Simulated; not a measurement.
The system is TiRh.

```
CELL_PARAMETERS angstrom
3.11520 0.00000 0.00000
0.00000 3.11520 0.00000
0.00000 0.00000 3.11520
ATOMIC_POSITIONS crystal
Rh 0.00000 0.00000 0.00000
Ti 0.50000 0.50000 0.50000
```

The cell comes from a database or a generator and needn't be the stable form of this composition.

| Item | Value |
| --- | --- |
| Program | unnamed code |
| Task | relaxation of cell and atoms |
| Functional | PBEsol |
| Potentials or basis | all-electron LAPW, scalar-relativistic |
| Basis error allowed | 0.001 eV/atom |
| k mesh | 9 × 9 × 9 |
| Occupations | fermi-dirac, width 0.05 eV |
| Spin | no spin polarisation |

At the start: volume 15.12 Å³/atom.

Question: How do energy, volume and symmetry change on relaxing?

Answer: Over 5 steps the energy falls by 16.2 meV/atom and the volume is 14.49 Å³/atom (-4.1 %); space group Pm-3m (No. 221, to 0.05 Å).

Step by step:
| step | energy change (eV) | largest force (eV/Å) | volume (Å³) |
| --- | --- | --- | --- |
| 1 | 0.0000 | 0.0000 | 30.23 |
| 2 | -0.0024 | 0.0000 | 27.86 |
| 3 | -0.0323 | 0.0000 | 29.06 |
| 4 | -0.0325 | 0.0000 | 28.98 |
| 5 | -0.0325 | 0.0000 | 28.98 |

Final structure:
```
Rh Ti
1.0
     3.07159    0.00000    0.00000
     0.00000    3.07159    0.00000
     0.00000    0.00000    3.07159
Rh Ti
1 1
Direct
  0.00000 0.00000 0.00000
  0.50000 0.50000 0.50000
```

Cost: the PBEsol cell relaxation behind this (2 atoms in its input) took 37 s on one thread of Arm Neoverse V1, with a peak memory of 0.32 GiB. The command was `dft run input.yaml --threads 1 --pin off --max-ram 3072MiB --backend cpu --events-out ev --progress --plain --runs-dir out`. The host was shared, and the program was a development build.
